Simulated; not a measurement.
# WB2 (B2W-type): zero-pressure volume and bulk modulus with BLYP + D3(BJ)

One table from this session's results is given with a row withheld; the runs are named, their logs left out.

Computed with an electronic-structure code (DFT BLYP + D3(BJ), scalar-relativistic, plane waves, PAW, unless a step's input says otherwise).

1 further run of the same task is left out (set aside as unsound or not needed). Runs told in other sessions of the task aren't counted.

### The structure to begin with

It takes space group P6/mmm (No. 191, hexagonal). The conventional cell has a = 2.933 Å, b = 2.933 Å, c = 3.234 Å, α = 90.00°, β = 90.00°, γ = 120.00°. B (site symmetry -6m2) is surrounded by 3 B at 1.69 Å and 6 W at 2.34 Å. Around W (site symmetry 6/mmm) lie 12 B at 2.34 Å.

As a file:

```cif
data_structure
_symmetry_space_group_name_H-M 'P 1'
_symmetry_Int_Tables_number 1
_cell_length_a 2.9330
_cell_length_b 2.9330
_cell_length_c 3.2336
_cell_angle_alpha 90.000
_cell_angle_beta 90.000
_cell_angle_gamma 120.000
_cell_volume 24.09
loop_
_atom_site_label
_atom_site_type_symbol
_atom_site_fract_x
_atom_site_fract_y
_atom_site_fract_z
_atom_site_occupancy
B1 B 0.33333 0.66667 0.50000 1
B2 B 0.66667 0.33333 0.50000 1
W1 W 0.00000 0.00000 0.00000 1
```

An earlier run on this cell at PBE gave 38.72 GPa at 8.030 Å³/atom (10×10×8 mesh), metallic. The cell is compressed at this level.

Set-up of the first run:

Input file input.yaml:

```yaml
crystal:
  lattice:
    - [2.9329958584, 0.0, 0.0]
    - [-1.4664979292, 2.5400489226, 0.0]
    - [0.0, 0.0, 3.2336311512]
  atoms:
    - { symbol: B, position: [0.3333333333, 0.6666666667, 0.5] }
    - { symbol: B, position: [0.6666666667, 0.3333333333, 0.5] }
    - { symbol: W, position: [0.0, 0.0, 0.0] }
basis:
  ecutwfc: 420
  ecutrho_ratio: 4
kpoints:
  mp_grid: { grid: [10, 10, 8] }
hamiltonian:
  xc: blyp
  dispersion: d3bj
scf:
  occupations: { method: gaussian, width: 0.05 }
output:
  forces: true
  stress: true
  eigenvalues: true
relax:
  f_tol: 0.02
  max_steps: 40
  cell: { stress_tol: 0.2, fix: [volume] }
```

The run is started by

```bash
> dft run input.yaml --threads 4 --pin off --max-ram 8192MiB --backend cpu --events-out ev --progress --plain --runs-dir out
```

Among the steps run: At the given cell; Stepping to 8.994 Å³/atom; Stepping to 8.670 Å³/atom; Stepping to 8.676 Å³/atom; Volume × 0.98 of the new zero; Volume × 1.02 of the new zero; Volume × 0.96 of the new zero; Volume × 1.04 of the new zero.

One table of the session follows, with a row left open; its other results are not shown here.

It belongs to the step «Energy and pressure against volume». 

```
volume (Å³/atom)  energy (meV/atom)  pressure (GPa)
           8.329              14.55           13.74
           8.502               3.66            6.79
           8.676               0.00            0.02
           8.849                  ?               ?
           9.023              12.83          -11.30
```

Q: Estimate the row for volume (Å³/atom) = 8.849 from the others.

Worked estimate for «energy (meV/atom)». A straight line through the neighbours (8.676, 0.00) and (9.023, 12.83) gives 0.00 + (12.83 − 0.00) × (8.849 − 8.676) / (9.023 − 8.676) = 6.40; a parabola fitted to 3 rows on both sides gives 3.04.

The run gave: energy (meV/atom): 3.32; pressure (GPa): -6.06. In «energy (meV/atom)» the line misses by +3.08 and the parabola by -0.28.

Cost: 9 of the runs behind this (inputs of 3 atoms) needed 1.8 to 4.7 s of wall time each (median 2.2 s), on 4 threads of Arm Neoverse V2. Of these: PBE fixed-volume relaxation, 4.7 s. The hosts were shared, and the program was a development build.
